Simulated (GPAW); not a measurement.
Crystal: BaF2.

```
Ba F
1.0
     4.45539    0.00000    0.00000
    -2.22770    3.85848    0.00000
     0.00000    0.00000    6.21667
Ba F
2 4
Direct
  0.66667 0.33333 0.75000
  0.33333 0.66667 0.25000
  0.33333 0.66667 0.75000
  0.66667 0.33333 0.25000
  0.00000 0.00000 0.00000
  0.00000 0.00000 0.50000
```

The cell comes from a database or a generator and needn't be the stable form of this composition.

Base run:

```yaml
Program: GPAW 26.7.0
Functional: PBEsol
Potentials_or_basis: PAW data sets generated in the run's folder for this functional
Cutoff: 800 eV
Basis: pw
k_mesh: 5 × 5 × 3
Occupations: fermi-dirac, width 0.05 eV
Spin: no spin polarisation
```

Its results: band gap on the k mesh 5.75 eV, direct; pressure -4.9 GPa.

Task: After a change of settings the same cell gave: band gap on the k mesh 6.76 eV, direct; pressure -3.8 GPa. Which change was it?
A. functional from PBEsol to LDA; potentials or basis from PAW data sets generated in the run's folder for this functional to the program's PAW data sets (release 1.2.1) made for this functional
B. k mesh from 5 × 5 × 3 to 7 × 7 × 5
C. functional from PBEsol to r2SCAN; potentials or basis from PAW data sets generated in the run's folder for this functional to GPAW PAW data sets (gpaw-data 1.2.1)

Result: C.

Caveats: spin-orbit coupling is left out, which moves the levels of the heavy elements; the PAW data sets were made with another functional, which shifts forces and pressure a little (some runs); the mesh misses the band edges, which the band path finds closer together (some runs).

Not every run made on this cell is shown here.

Wall time of the runs with 6 atoms in the input: PBEsol single point, 2.4 min on one thread; r2SCAN band structure, 3.5 min on 4 MPI ranks; LDA band structure, 4 min on one thread; PBEsol band structure, 4.7 min on one thread. They ran on Arm Neoverse V1 or Arm Neoverse V2. Each time covers all that its run computed. The hosts were shared with other jobs.
